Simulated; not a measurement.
Crystal: BiSe.

```
Bi Se
1.0
     0.00000    2.99500    2.99500
     2.99500    0.00000    2.99500
     2.99500    2.99500    0.00000
Bi Se
1 1
Cartesian
  0.0000 0.0000 0.0000
  2.9950 2.9950 2.9950
```

Measurements of this composition are mostly on another form, of space group No. 164.

- Program: an electronic-structure code
- Task: relaxation of cell and atoms
- Functional: HSE06
- Potentials or basis: built-in PAW
- Cutoff: 420 eV (not typed: the program's choice for these potentials)
- k mesh: 4 × 4 × 4
- Occupations: fermi-dirac, width 0.05 eV
- Spin: no spin polarisation

At the start: volume 26.87 Å³/atom.

**Question.** How do energy, volume and symmetry change on relaxing?

**Answer.** It ends after 5 steps and the volume is 28.46 Å³/atom (+5.9 %); space group Fm-3m (No. 225, to 0.05 Å).

Step by step:
| step | energy change (eV) | largest force (eV/Å) | volume (Å³) |
| --- | --- | --- | --- |
| 1 | 0.0000 | 0.0000 | 53.73 |
| 2 | -0.0021 | 0.0000 | 60.28 |
| 3 | -0.0387 | 0.0000 | 57.23 |
| 4 | -0.0391 | 0.0000 | 56.91 |
| 5 | -0.0396 | 0.0000 | 56.91 |

Final structure:
```
CELL_PARAMETERS angstrom
0.00000 3.05297 3.05297
3.05297 0.00000 3.05297
3.05297 3.05297 0.00000
ATOMIC_POSITIONS crystal
Bi 0.00000 0.00000 0.00000
Se 0.50000 0.50000 0.50000
```

Caveat: the k mesh is coarse (spacing up to 0.45 Å⁻¹), so the values aren't converged, least of all with exact exchange; the plane-wave basis is chosen anew once the cell has moved, so the energies of steps on either side of that aren't comparable; the PAW data sets come from PBE, with cores solved anew for the run's functional, which leaves a small shift of forces and pressure.

Cost: a run of the HSE06 cell relaxation behind this (2 atoms in its input) took 49 s on 2 threads of Arm Neoverse V1, with a peak memory of 0.81 GiB. Launch command: `dft run input.yaml --threads 2 --pin off --max-ram 5632MiB --backend cpu --events-out ev --progress --plain --runs-dir out`. The host was shared with other jobs. The program was a development build.
